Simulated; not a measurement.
# ZnSiAs2: the band gap up the ladder of functionals

The task here is to estimate one member of a computed series from the others.

The runs shown are made with an electronic-structure code. PAW datasets, plane waves. No spin polarisation and no zero-point or thermal motion.

## The cell

The cell was relaxed beforehand with r2SCAN.

The symmetry is I-42d (No. 122, tetragonal); a = 5.604 Å, c = 10.930 Å in the conventional setting, 21.46 Å³ an atom. Around Zn lie 4 As at 2.45 Å; around Si lie 4 As at 2.37 Å; around As lie 2 Si at 2.37 Å and 2 Zn at 2.45 Å.

The structure in full:

Space group I-42d (No. 122). a = 5.604 Å, b = 5.604 Å, c = 10.930 Å, α = 90.00°, β = 90.00°, γ = 90.00°
```tsv
atom	site	symmetry	x	y	z
Zn	4a	-4..	0.0000	0.0000	0.0000
Si	4b	-4..	0.5000	0.5000	0.0000
As	8d	.2.	0.7371	0.7500	0.1250
```

The first run:

input.yaml

```yaml
crystal:
  lattice:
    - [-2.8022017156, 2.8022017156, 5.4649853493]
    - [2.8022017156, -2.8022017156, 5.4649853493]
    - [2.8022017156, 2.8022017156, -5.4649853493]
  atoms:
    - { symbol: Zn, position: [0.0, 0.0, 0.0] }
    - { symbol: Zn, position: [0.75, 0.25, 0.5] }
    - { symbol: Si, position: [0.5, 0.5, 0.0] }
    - { symbol: Si, position: [0.25, 0.75, 0.5] }
    - { symbol: As, position: [0.875, 0.8621414098, 0.4871414098] }
    - { symbol: As, position: [0.1378585902, 0.625, 0.0128585902] }
    - { symbol: As, position: [0.6121414098, 0.125, 0.9871414098] }
    - { symbol: As, position: [0.375, 0.3878585902, 0.5128585902] }
kpoints:
  mp_grid: { grid: [6, 6, 6] }
  band_path:
    path:
      - [[0.0, 0.0, 0.0], [4.888714363916e-18, -4.888714363916e-18, 0.5], [0.25, 0.25, 0.25], [-1.458647400674e-17, 0.5, 1.458647400674e-17], [0.0, 0.0, 0.0], [0.5, 0.5, -0.5], [0.3157295704152, 0.6842704295848, -0.3157295704152]]
      - [[-0.3157295704152, 0.3157295704152, 0.3157295704152], [0.0, 0.0, 0.0]]
      - [[4.888714363916e-18, -4.888714363916e-18, 0.5], [-0.1314591408304, 0.1314591408304, 0.5]]
      - [[0.5, 0.5, -0.1314591408304], [0.5, 0.5, -0.5]]
    npoints: 10
hamiltonian:
  xc: pbe
scf:
  occupations: { method: fermi_dirac, width: 0.02 }
  n_extra_bands: 6
output:
  forces: true
  stress: true
  eigenvalues: true
```

Command:

```console
$ dft run input.yaml --threads 4 --pin off --max-ram 5529MiB --backend cpu --events-out ev --progress --plain --runs-dir out
```

Among the steps run: PBE bands along the symmetry lines; Single point with r2SCAN; Single point with HSE06; Single point with PBE+SOC; Single point with PBE0.

One table of the session follows, with a row left open; its other results are not shown here.

```
  level  gap (eV)
    PBE      1.15
 r2SCAN         ?
  HSE06      1.77
PBE+SOC      1.09
   PBE0      2.42
```

Estimate the missing values for r2SCAN.

The run gave: gap (eV): 1.43. In the column «gap (eV)» it lies between PBE (1.15) and HSE06 (1.77).

Meshes: PBE 6×6×6, r2SCAN 6×6×6, HSE06 4×4×4, PBE+SOC 6×6×6, PBE0 4×4×4

In words: The gap runs from 1.09 eV (PBE+SOC) to 2.42 eV (PBE0). PBE reaches 65 % of the HSE06 value, and r2SCAN 81 %. PBE0 lies 0.64 eV above HSE06, which differs from it by screening the long-range exchange. The calculation is for fixed nuclei; the measurement holds lattice motion too.

To keep in mind: Warnings in the runs' records: stress scf threshold loose, stress exchange threshold loose.

Time and hardware: 5 timed runs behind this (inputs of 8 atoms) took 15 s to 3 min of wall time each (median 72 s), on 4 threads of Arm Neoverse V2. Of these: PBE band structure, 15 s; r2SCAN single point, 17 s; HSE06 single point, 2.8 min; PBE0 single point, 3 min. Each time covers all that its run computed. The hosts were shared, so the times are rough. The program was a development build.
